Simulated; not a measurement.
**La2Cu2SeSO2 (P4mm): the equilibrium volume**

Aim: the volume at which the pressure of La2Cu2SeSO2 (P4mm) vanishes.

Method: DFT PBE, scalar-relativistic, plane waves, PAW.

3 further runs of the same task are left out: 3 set aside as unsound or not needed.

## Step 1: The starting structure

The structure is tetragonal, space group P4mm (No. 99). The conventional cell has a = 4.049 Å, b = 4.049 Å, c = 8.742 Å, α = 90.00°, β = 90.00°, γ = 90.00°. Cu (site symmetry 2mm) is surrounded by 2 S at 2.43 Å and 2 Se at 2.55 Å. La (site symmetry 4mm) has 4 O at 2.38 Å as nearest neighbours. O (site symmetry 2mm) has 4 La at 2.38 Å as nearest neighbours. Around S (site symmetry 4mm) lie 4 Cu at 2.43 Å. Se (site symmetry 4mm) is surrounded by 4 Cu at 2.55 Å.

As a file:

```
Cu La O S Se
1.0
     4.04942    0.00000    0.00000
     0.00000    4.04942    0.00000
     0.00000    0.00000    8.74222
Cu La O S Se
2 2 2 1 1
Cartesian
  0.0000 2.0247 4.2979
  2.0247 0.0000 4.2979
  2.0247 2.0247 7.5082
  0.0000 0.0000 1.2755
  0.0000 2.0247 0.0227
  2.0247 0.0000 0.0227
  2.0247 2.0247 2.9607
  0.0000 0.0000 5.8411
```

## Step 2: The first run (PBE, 4×4×2 mesh)

Contents of input.yaml:

```yaml
crystal:
  lattice:
    - [4.04942325, 0.0, 0.0]
    - [0.0, 4.04942325, 0.0]
    - [0.0, 0.0, 8.74222096]
  atoms:
    - { symbol: Cu, position: [0.0, 0.5, 0.491626] }
    - { symbol: Cu, position: [0.5, 0.0, 0.491626] }
    - { symbol: La, position: [0.5, 0.5, 0.858847] }
    - { symbol: La, position: [0.0, 0.0, 0.145897] }
    - { symbol: O, position: [0.0, 0.5, 0.002592] }
    - { symbol: O, position: [0.5, 0.0, 0.002592] }
    - { symbol: S, position: [0.5, 0.5, 0.338667] }
    - { symbol: Se, position: [0.0, 0.0, 0.668151] }
basis:
  ecutwfc: 420
kpoints:
  mp_grid: { grid: [4, 4, 2] }
hamiltonian:
  xc: pbe
scf:
  occupations: { method: gaussian, width: 0.1 }
output:
  forces: true
  stress: true
  eigenvalues: true
```

Launch:

```bash
$ dft run input.yaml --threads 8 --pin off --max-ram 14336MiB --backend cpu --events-out ev --progress --plain --runs-dir out
```

Output, shortened:

```text
Warning: RAYON_NUM_THREADS=8 ignored (pool sized by the plan → 8); use --threads N
[...]
Pseudopotentials: kind: paw
Pseudopotential: Cu, paw, valence charge 19, recommended cutoff 420 eV (normal), Cu.paw
Pseudopotential: La, paw, valence charge 11, recommended cutoff 420 eV (normal), La.paw
Pseudopotential: O, paw, valence charge 6, recommended cutoff 420 eV (normal), O.paw
Pseudopotential: S, paw, valence charge 6, recommended cutoff 420 eV (normal), S.paw
Pseudopotential: Se, paw, valence charge 16, recommended cutoff 420 eV (normal), Se.paw
Functional definition: PBE
[...]
Crystal: 8 atoms, lattice volume = 143.353 Å³
Basis set: ecut = 420 eV, 2781 PW (Γ), exchange–correlation on 60×60×120 points (8 copies of the dense FFT grid, shifted against one another)
Bands: 57, of which v1, the nominal top of the filled ones, is band 47 counted from 1 (46 counted from 0)
Symmetry: 8 space group operations
Space group: P4mm (ITA 99), of the structure as read, at distance tolerance 5.2e-5 Å
k-points: 12 of 32
[...]
SCF iter   1: F=—  HF=-33267.753191 eV  |F-HF|=—  |Δ(HF+E_count)|=         —  Δρ=2.07e-3  dr2=3.16e-3  ethr=1.77e-3  ⟨swp⟩=6.4  Hψ=2528  notcnv=0
[...]
SCF iter   8: F=-33267.755966 eV  HF=-33267.755966 eV  |F-HF|=3.28e-8  |Δ(HF+E_count)|=   8.73e-8  Δρ=7.78e-6  dr2=8.02e-8  ethr=1.06e-10  ⟨swp⟩=9.9  Hψ=3497  notcnv=0
[...]
SCF converged after 8 iterations
Free energy (F): -33267.755966 eV
[...]
E sigma→0 (E₀):  -33267.755966 eV
Fermi energy:    12.242169 eV
[...]
--- Forces (eV/Å), atoms counted from 1 ---
  atom   1  Cu     0.00000000     0.00000000    -0.10559336
  atom   2  Cu     0.00000000     0.00000000    -0.10559336
  atom   3  La     0.00000000     0.00000000     0.11319286
  atom   4  La    -0.00000000     0.00000000    -0.04743950
  atom   5  O     -0.00000000     0.00000000     0.07799102
  atom   6  O     -0.00000000     0.00000000     0.07799102
  atom   7  S      0.00000000     0.00000000     0.05755331
  atom   8  Se    -0.00000000     0.00000000    -0.06814272
[...]
--- Stress (GPa, compression-positive) ---
       -1.034296       0.000000       0.000000
        0.000000      -1.034296       0.000000
        0.000000       0.000000      -0.914725
  P = ⅓ Tr σ = -0.9944 GPa (-9.944 kbar)
--- Band table (eV; the first three rows and the last of 12) ---
[...]
```

It took 1.6 s on 8 threads of Arm Neoverse V1, shared host; peak memory 0.65 GiB.

This gives: volume 17.919 Å³/atom, pressure -0.99 GPa, gap on the mesh 1.58 eV.

## Step 3: Full relaxation

Edit input.yaml of step 2 so:

```diff
@@ -17,3 +17,3 @@
 kpoints:
-  mp_grid: { grid: [4, 4, 2] }
+  mp_grid: { grid: [6, 6, 4] }
 hamiltonian:
@@ -21,3 +21,3 @@
 scf:
-  occupations: { method: gaussian, width: 0.1 }
+  occupations: { method: gaussian, width: 0.02 }
 output:
@@ -26 +26,6 @@
   eigenvalues: true
+relax:
+  adjacent_minimum: "off"
+  f_tol: 0.005
+  max_steps: 80
+  cell: { stress_tol: 0.05 }
```

Launch:

```bash
$ dft run input.yaml --threads 8 --pin off --max-ram 14336MiB --backend cpu --events-out ev --progress --plain --runs-dir out
```

Output:

```text
Warning: RAYON_NUM_THREADS=8 ignored (pool sized by the plan → 8); use --threads N
Engine: dft, aarch64-unknown-linux-gnu
[... 7 set-up lines as earlier in the session ...]
  parameter kappa = 0.804
  parameter beta = 0.06672455060314922
  exchange = pbe_x(kappa = kappa, mu = beta*pi^2/3)
  correlation = pbe_c(beta = beta)
Crystal: 8 atoms, lattice volume = 143.353 Å³
Basis set: ecut = 420 eV, 2781 PW (Γ), exchange–correlation on 60×60×120 points (8 copies of the dense FFT grid, shifted against one another)
Bands: 57, of which v1, the nominal top of the filled ones, is band 47 counted from 1 (46 counted from 0)
[... 2 set-up lines as earlier in the session ...]
k-points: 30 of 144 (time reversal used)
Non-local potential: Cu, projectors of the file, l = 0: 3, l = 1: 2, l = 2: 3, l = 3: 1
Non-local potential: La, projectors of the file, l = 0: 3, l = 1: 2, l = 2: 2, l = 3: 3
Non-local potential: O, projectors of the file, l = 0: 2, l = 1: 2, l = 2: 1
Non-local potential: S, projectors of the file, l = 0: 2, l = 1: 2, l = 2: 2
Non-local potential: Se, projectors of the file, l = 0: 2, l = 1: 2, l = 2: 3, l = 3: 1
PAW form: soft (Blöchl's): semilocal exchange-correlation on the pseudo side does not see the compensation charge
PAW one-centre angular grid: Cu, 590 points (default); XC on 64 Gauss nodes
PAW one-centre angular grid: La, 590 points (default); XC on 64 Gauss nodes
PAW one-centre angular grid: O, 110 points (default); XC on 64 Gauss nodes
PAW one-centre angular grid: S, 110 points (default); XC on 64 Gauss nodes
PAW one-centre angular grid: Se, 590 points (default); XC on 64 Gauss nodes
Initial density: superposition of atomic densities (neutral atoms: chi_scale 0, normalization atom), corrected by the library's trained network
Initial wavefunctions: pseudopotential atomic-orbital guess
Functional: x = pbe(κ = 0.804, μ = 0.2195149727645171), c = pbe(β = 0.06672455060314922)
SCF iter   1: F=—  HF=-33267.779739 eV  |F-HF|=—  |Δ(HF+E_count)|=         —  Δρ=2.23e-3  dr2=4.63e-3  ethr=1.77e-3  ⟨swp⟩=7.2  Hψ=6782  notcnv=0
preconditioner: auto → Resta (q_TF=auto, 2.543 Å⁻¹)  ε∞=7.8  [insulator: Δε(μ)=1.573 eV  Ē_g=9.538 eV  σ=0.020 eV  W_gap=1.00  n_scr=38 (ndim 8)  ℏωp=24.8 eV  f_vac=0.000  D(μ)=0.00/eV (n_scr^D=0)  ε∞_Penn≈7.8]
SCF iter   2: F=—  HF=-33267.782046 eV  |F-HF|=—  |Δ(HF+E_count)|=   2.31e-3  Δρ=2.09e-3  dr2=3.80e-3  ethr=4.92e-6  ⟨swp⟩=2.8  Hψ=3721  notcnv=0  defer=109
SCF iter   3: F=—  HF=-33267.782176 eV  |F-HF|=—  |Δ(HF+E_count)|=   1.29e-4  Δρ=1.20e-3  dr2=1.59e-3  ethr=4.05e-6  ⟨swp⟩=2.1  Hψ=3065  notcnv=0  defer=109
SCF iter   4: F=—  HF=-33267.782182 eV  |F-HF|=—  |Δ(HF+E_count)|=   6.87e-6  Δρ=2.16e-4  dr2=5.97e-5  ethr=1.69e-6  ⟨swp⟩=2.0  Hψ=2302  notcnv=0  defer=109
SCF iter   5: F=—  HF=-33267.782164 eV  |F-HF|=—  |Δ(HF+E_count)|=   1.89e-5  Δρ=1.28e-4  dr2=2.69e-5  ethr=6.35e-8  ⟨swp⟩=2.0  Hψ=2936  notcnv=0  defer=110
SCF iter   6: F=—  HF=-33267.782173 eV  |F-HF|=—  |Δ(HF+E_count)|=   9.18e-6  Δρ=5.99e-5  dr2=5.28e-6  ethr=2.86e-8  ⟨swp⟩=2.0  Hψ=2283  notcnv=0  defer=110
SCF iter   7: F=—  HF=-33267.782174 eV  |F-HF|=—  |Δ(HF+E_count)|=   8.65e-7  Δρ=3.24e-5  dr2=1.37e-6  ethr=5.62e-9  ⟨swp⟩=2.0  Hψ=2571  notcnv=0  defer=110
SCF iter   8: F=—  HF=-33267.782174 eV  |F-HF|=—  |Δ(HF+E_count)|=   1.26e-7  Δρ=1.09e-5  dr2=1.45e-7  ethr=1.45e-9  ⟨swp⟩=2.0  Hψ=2282  notcnv=0  defer=110
SCF iter   9: F=-33267.782174 eV  HF=-33267.782174 eV  |F-HF|=1.43e-9  |Δ(HF+E_count)|=   8.32e-9  Δρ=3.41e-6  dr2=2.14e-8  ethr=1.06e-10  ⟨swp⟩=10.0  Hψ=7427  notcnv=0
SCF 1 converged in 9 iterations: F = -33267.782174 eV  dr2 = 2.14e-8
relax step   1: F+E_penalty+E_count = -33267.78217369 eV  Δ(F+E_penalty+E_count) = +0.000e0 eV  max|allowed force component| = 1.374e-1 eV/Å  Δτ_max = 0.0000 Å  P = -1.015 GPa  Ω = 143.353 Å³  (9 SCF iters, dr2 threshold 1.00e-7 eV, accepted)
[... from here on, the SCF cycles and remarks between the steps are left out ...]
relax step   2: F+E_penalty+E_count = -33267.51353435 eV  Δ(F+E_penalty+E_count) = +2.686e-1 eV  max|allowed force component| = 8.991e-1 eV/Å  Δτ_max = 0.1934 Å  P = +1.509 GPa  Ω = 140.710 Å³  energy of the carried Pulay correction = +3.110e-3 eV  (10 SCF iters, dr2 threshold 8.00e-7 eV, rejected (line search))
relax step   3: F+E_penalty+E_count = -33267.79108101 eV  Δ(F+E_penalty+E_count) = -8.907e-3 eV  max|allowed force component| = 1.478e-1 eV/Å  Δτ_max = 0.0250 Å  P = -0.632 GPa  Ω = 142.881 Å³  energy of the carried Pulay correction = +5.512e-4 eV  (14 SCF iters, accepted)
relax step   4: F+E_penalty+E_count = -33267.79351700 eV  Δ(F+E_penalty+E_count) = -2.436e-3 eV  max|allowed force component| = 1.398e-1 eV/Å  Δτ_max = 0.0069 Å  P = -0.315 GPa  Ω = 142.376 Å³  energy of the carried Pulay correction = +1.143e-3 eV  (6 SCF iters, dr2 threshold 8.00e-7 eV, accepted)
relax step   5: F+E_penalty+E_count = -33267.79668767 eV  Δ(F+E_penalty+E_count) = -3.171e-3 eV  max|allowed force component| = 3.199e-2 eV/Å  Δτ_max = 0.0226 Å  P = +0.092 GPa  Ω = 142.010 Å³  energy of the carried Pulay correction = +1.573e-3 eV  (6 SCF iters, dr2 threshold 8.00e-7 eV, accepted)
relax step   6: F+E_penalty+E_count = -33267.79644545 eV  Δ(F+E_penalty+E_count) = +2.422e-4 eV  max|allowed force component| = 3.131e-2 eV/Å  Δτ_max = 0.0057 Å  P = -0.065 GPa  Ω = 142.154 Å³  energy of the carried Pulay correction = +1.404e-3 eV  (7 SCF iters, dr2 threshold 6.40e-8 eV, rejected (line search))
relax step   7: F+E_penalty+E_count = -33267.79671704 eV  Δ(F+E_penalty+E_count) = -2.937e-5 eV  max|allowed force component| = 2.825e-3 eV/Å  Δτ_max = 0.0017 Å  P = -0.004 GPa  Ω = 142.073 Å³  energy of the carried Pulay correction = +1.500e-3 eV  (10 SCF iters, accepted)
relax step   8: F+E_penalty+E_count = -33267.79530677 eV  Δ(F+E_penalty+E_count) = +1.410e-3 eV  max|allowed force component| = 2.843e-3 eV/Å  Δτ_max = 0.0000 Å  P = -0.019 GPa  Ω = 142.073 Å³  stress off target by 2.67e-2 GPa  SCF on the basis re-selected at this cell (its energy is not comparable with the rows above)  (7 SCF iters)
basis re-selected at this cell: Δ(F+E_penalty+E_count) = +1.410e-3 eV, ΔP = -0.015 GPa vs the last step (what re-selecting the basis moved, of the pressure what is left beyond the Pulay correction that the steps carried, after the strain that the cell walked since its last selection, with what the two solves' SCF thresholds leave and, on support functions, any second-order correction that the steps lacked; it is no measure of the basis error at this ecutwfc). The dense FFT grid was sized anew with the basis: this SCF ran on 27×27×60 points, the steps before it on 30×30×60, so part of this shift can come from that change (see relax.cell in the input reference). This SCF's stress stands 2.67e-2 GPa from its target on what of the cell is left free (relax.cell.stress_tol is 5.00e-2 GPa) and its largest allowed force component is 2.84e-3 eV/Å (relax.f_tol is 5.00e-3 eV/Å): within both
SCF converged after 7 iterations
Free energy (F): -33267.795307 eV
Harris-Foulkes:  -33267.795307 eV  (|F-HF|=7.28e-12)
Internal energy: -33267.795307 eV  (E = F + TS)
E sigma→0 (E₀):  -33267.795307 eV
Fermi energy:    12.386963 eV
--- Per-component energies (eV) ---
  E_band       = -1224.295429
  E_kinetic    = 1564.016276
  E_local      = -16740.968769  (includes V_loc(G=0)·N_el)
  E_nonlocal   = 520.663745
  E_hartree    = 7627.379716
  E_xc         = -807.482816
  E_vxc        = -901.344340  (∫ρ·V_xc dr)
  E_paw        = -17004.934071  (= ΣΔE_a)
  E_vpaw       = -921.426480  (= ΣTr[D̂ρ^β])
  E_aug_tail   = 0.004786  (compensation charges beyond the density's cutoff)
  E_ewald      = -8426.474172
  E_smearing   = -0.000000  (= −TS)
  E_closure    = -0.000000  (closes the sum)
  Σ components = -33267.795307   (vs F -33267.795307, Δ=0.00e0)
--- Forces (eV/Å), atoms counted from 1 ---
  atom   1  Cu     0.00000000     0.00000000    -0.00022197
  atom   2  Cu    -0.00000000    -0.00000000    -0.00022197
  atom   3  La     0.00000000    -0.00000000    -0.00078576
  atom   4  La     0.00000000     0.00000000    -0.00083750
  atom   5  O      0.00000000     0.00000000     0.00106319
  atom   6  O     -0.00000000     0.00000000     0.00106319
  atom   7  S      0.00000000     0.00000000    -0.00284326
  atom   8  Se     0.00000000     0.00000000     0.00278381
  max |Σ_I F_I| component: 2.63e-7 eV/Å
--- Stress (GPa, compression-positive) ---
       -0.026675      -0.000000       0.000000
       -0.000000      -0.026675       0.000000
        0.000000       0.000000      -0.002518
  P = ⅓ Tr σ = -0.0186 GPa (-0.186 kbar)
--- Band table (eV; the first three rows and the last of 30) ---
  k-point 0: bands = ["-100.2414", "-100.2396", "-57.6515", "-57.6490", "-57.6435", "-57.6435", "-57.6296", "-57.6296", "-35.8998", "-35.8998", "-35.8998", "-35.8871", "-35.8865", "-20.3172", "-20.1121", "-7.4480", "-6.0510", "-4.1462", "-4.1462", "-3.9017", "-3.6995", "-3.6995", "-2.8127", "-1.5426", "-1.1969", "6.3469", "6.6181", "7.2827", "7.2827", "7.2888", "7.5857", "7.5857", "8.0159", "8.3502", "8.3502", "8.7428", "9.0163", "9.0163", "9.5108", "9.6129", "9.9320", "10.1140", "10.1140", "10.3050", "11.1541", "11.5923", "11.5923", "13.1814", "13.2354", "13.7626", "13.8019", "14.4605", "14.6099", "14.6099", "14.6891", "14.6891", "14.6996"]
[... 3 lines left out ...]
--- Relaxed structure (7 steps of the walk, 5 accepted, 1 SCFs on fresh bases) ---
  F+E_penalty+E_count = -33267.79530677 eV   max|allowed force component| = 2.843e-3 eV/Å   (the final SCF, on the basis selected at the relaxed cell)
  cell:  # Å, volume = 142.0726 Å³
    - [4.035674482004958, 3.725383259072314e-35, -1.1548688103124172e-33]
    - [3.725383259072314e-35, 4.035674482004958, 0.0]
    - [-2.4932237744136714e-33, 0.0, 8.723244443812126]
  atoms:
    - { symbol: Cu, position: [-3.269791165362199e-35, 0.5, 0.48663883619853254] }
    - { symbol: Cu, position: [0.5, 6.681911775230489e-52, 0.48663883619853254] }
    - { symbol: La, position: [0.5, 0.5, 0.8617787635105532] }
    - { symbol: La, position: [-7.936674919560953e-34, -1.1582004576303065e-84, 0.14893174238538043] }
    - { symbol: O, position: [-8.887886894939044e-34, 0.5, 0.005681838662980771] }
    - { symbol: O, position: [0.5, 6.681911775230489e-52, 0.005681838662980771] }
    - { symbol: S, position: [0.5, 0.5, 0.3385999461576103] }
    - { symbol: Se, position: [1.8132478280644861e-34, 1.0295115178936058e-84, 0.6660461982234289] }
```

Run time: 41 s. Hardware: 8 threads of Arm Neoverse V1, shared host; peak memory 0.81 GiB.

Step by step:

```tsv
step	energy from step 1 (meV/atom)	largest force component (eV/Å)	pressure (GPa)	volume (Å³/atom)
1	0.0	0.137	-1.01	17.919
2	33.6	0.899	1.51	17.589
3	-1.1	0.148	-0.63	17.860
4	-1.4	0.140	-0.31	17.797
5	-1.8	0.032	0.09	17.751
6	-1.8	0.031	-0.06	17.769
7	-1.8	0.003	0.00	17.759
8	-1.6	0.003	-0.02	17.759
```

Step 1 is the start. Steps 2, 6 were tried and not accepted. Step 8 repeats the geometry before it on a plane-wave basis chosen anew for the final cell, which shifts the energy by +0.2 meV/atom. The run keeps the 8 symmetry operations that it found, so it can't reach a distortion that breaks them.

This gives: volume 17.759 Å³/atom, pressure -0.02 GPa, mesh gap 1.59 eV.

## Step 4: The cell, before and after

How the cell compares, before and after:

| cell as typed | before | after | change |
| --- | --- | --- | --- |
| a (Å) | 4.049 | 4.036 | -0.3 % |
| b (Å) | 4.049 | 4.036 | -0.3 % |
| c (Å) | 8.742 | 8.723 | -0.2 % |
| volume (Å³/atom) | 17.919 | 17.759 | -0.9 % |
| shortest distance (Å) | 2.381 | 2.373 | -0.3 % |
| space group | P4mm | P4mm | same |

## Step 5: Summary of results

| quantity | value |
| --- | --- |
| volume | 17.759 Å³/atom |
| pressure | -0.02 GPa |
| conventional cell | a = 4.036 Å, b = 4.036 Å, c = 8.723 Å, α = 90.00°, β = 90.00°, γ = 90.00° |
| gap on the mesh | 1.59 eV |

**Reading.** Over the 2 runs shown the cell moved from 17.92 to 17.76 Å³/atom, a change of -0.9 %, where the pressure is zero within 0.02 GPa.

These are semilocal Kohn-Sham gaps, which aren't the measured quantity. Such gaps usually fall short of the measured ones.
